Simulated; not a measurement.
**BaH2: further runs on the relaxed cell**

One table from this session's results is given with a row withheld; the runs are named, their logs left out.

Computed with an electronic-structure code (DFT PBE, scalar-relativistic, plane waves, PAW, unless a step's input says otherwise).

1 further run of the same task is left out (set aside as unsound or not needed).

## Starting point

It takes space group P6_3/mmc (No. 194, hexagonal). Conventional cell: a = 4.437 Å, b = 4.437 Å, c = 6.025 Å, α = 90.00°, β = 90.00°, γ = 120.00°. Around Ba (site symmetry -6m2) lie 11 H at 2.56 to 3.01 Å. H (site symmetry -6m2) is surrounded by 3 Ba at 2.56 Å. Around H (site symmetry -3m) lie 6 Ba at 2.97 Å and 8 H at 2.97 to 3.01 Å.

As a file:

```cif
data_structure
_symmetry_space_group_name_H-M 'P6_3/mmc'
_symmetry_Int_Tables_number 194
_cell_length_a 4.4374
_cell_length_b 4.4374
_cell_length_c 6.0250
_cell_angle_alpha 90.000
_cell_angle_beta 90.000
_cell_angle_gamma 120.000
_cell_volume 102.74
loop_
_atom_site_label
_atom_site_type_symbol
_atom_site_symmetry_multiplicity
_atom_site_Wyckoff_symbol
_atom_site_fract_x
_atom_site_fract_y
_atom_site_fract_z
_atom_site_occupancy
Ba1 Ba 2 c 0.66667 0.33333 0.75000 1
H1 H 2 d 0.33333 0.66667 0.75000 1
H2 H 2 a 0.00000 0.00000 0.50000 1
```

It goes back to an entry of the Materials Project, which need not be the stable form.

This cell was relaxed beforehand with the same method: volume 17.12 Å³/atom, gap on the mesh 1.79 eV.

Set-up of the first run:

input.yaml reads:

```yaml
crystal:
  lattice:
    - [4.4373515659, 0.0, 0.0]
    - [-2.218675783, 3.8428591816, 0.0]
    - [0.0, 0.0, 6.024994215]
  atoms:
    - { symbol: Ba, position: [0.6666666667, 0.3333333333, 0.75] }
    - { symbol: Ba, position: [0.3333333333, 0.6666666667, 0.25] }
    - { symbol: H, position: [0.3333333333, 0.6666666667, 0.75] }
    - { symbol: H, position: [0.6666666667, 0.3333333333, 0.25] }
    - { symbol: H, position: [0.0, 0.0, 0.5] }
    - { symbol: H, position: [0.0, 0.0, 0.0] }
basis:
  ecutwfc: 420
kpoints:
  mp_grid: { grid: [9, 9, 6] }
hamiltonian:
  xc: pbesol
scf:
  occupations: { method: gaussian, width: 0.02 }
output:
  forces: true
  stress: true
  eigenvalues: true
relax:
  adjacent_minimum: "off"
  f_tol: 0.005
  max_steps: 50
  cell: { stress_tol: 0.05 }
```

Command:

```console
$ dft run input.yaml --threads 2 --pin off --max-ram 5120MiB --backend cpu --events-out ev --progress --plain --runs-dir out
```

Among the steps run: The cell under PBEsol; Relaxing with PBE+D3(BJ); The cell under LDA; The cell under r2SCAN.

One table of the session follows, with a row left open; its other results are not shown here.

It belongs to the step «Relaxed cells side by side». 

| functional | a (Å) | b (Å) | c (Å) | volume (Å³/atom) | gap on the mesh (eV) |
| --- | --- | --- | --- | --- | --- |
| PBE | 4.437 | 4.437 | 6.025 | 17.12 | 1.79 |
| PBEsol | 4.384 | 4.384 | 5.793 | 16.07 | 1.69 |
| PBE+D3(BJ) | ? | ? | ? | ? | ? |
| LDA | 4.347 | 4.347 | 5.680 | 15.49 | 1.66 |
| r2SCAN | 4.437 | 4.437 | 6.001 | 17.05 | 2.28 |

Estimate the missing values for PBE+D3(BJ).

The run gave: a (Å): 4.398; b (Å): 4.398; c (Å): 5.870; volume (Å³/atom): 16.39; gap on the mesh (eV): 1.87. In the column «a (Å)» it lies between PBEsol (4.384) and PBE (4.437).

Wall times with 6 atoms in the input, where recorded: PBE cell relaxation, 21 s; LDA cell relaxation, 22 s; r2SCAN cell relaxation, 22 s; PBEsol cell relaxation, 23 s; PBE+D3(BJ) cell relaxation, 23 s. They ran on 2 threads of Arm Neoverse V1. This isn't a like-for-like benchmark. The hosts were shared, so the times are rough. The program was a development build.
